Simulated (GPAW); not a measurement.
Crystal: Na2S.

```xyz
3
Lattice="0.0000 3.2735 3.2735 3.2735 0.0000 3.2735 3.2735 3.2735 0.0000" Properties=species:S:1:pos:R:3 pbc="T T T"
S     0.0000    0.0000    0.0000
Na    4.9102    4.9102    4.9102
Na    1.6367    1.6367    1.6367
```

```yaml
Program: GPAW 26.7.0
Task: relaxation of cell and atoms
Functional: PBEsol
Dispersion: D3
Potentials_or_basis: PAW data sets generated in the run's folder for this functional
Cutoff: 800 eV
Basis: pw
k_mesh: 7 × 7 × 7
Occupations: fermi-dirac, width 0.05 eV
Spin: no spin polarisation
```

At the start: pressure -1.7 GPa; volume 23.39 Å³/atom.

**Question.** Where does the relaxation end?

**Answer.** Over 4 steps the energy falls by 7.6 meV/atom and the volume is 22.01 Å³/atom (-5.9 %); space group Fm-3m (No. 225, to 0.05 Å).

The path:
```csv
step,energy change (eV),largest force (eV/Å),pressure (GPa),volume (Å³)
1,0.0000,0.0000,-1.69,70.16
2,-0.0025,0.0000,-1.60,69.91
3,-0.0227,0.0000,0.17,65.64
4,-0.0229,0.0000,-0.01,66.02
```

Final structure:
```cif
data_structure
_symmetry_space_group_name_H-M 'P 1'
_symmetry_Int_Tables_number 1
_cell_length_a 4.5366
_cell_length_b 4.5366
_cell_length_c 4.5366
_cell_angle_alpha 60.000
_cell_angle_beta 60.000
_cell_angle_gamma 60.000
_cell_volume 66.02
loop_
_atom_site_label
_atom_site_type_symbol
_atom_site_fract_x
_atom_site_fract_y
_atom_site_fract_z
_atom_site_occupancy
S1 S 0.00000 0.00000 0.00000 1
Na1 Na 0.75000 0.75000 0.75000 1
Na2 Na 0.25000 0.25000 0.25000 1
```

Caveat: the real-space grid changes only in steps as the cell moves.

Time and hardware: the PBEsol+D3 cell relaxation behind this (3 atoms in its input) took 76 s of wall time on one thread of Arm Neoverse V2. The host was shared, so the time is rough.
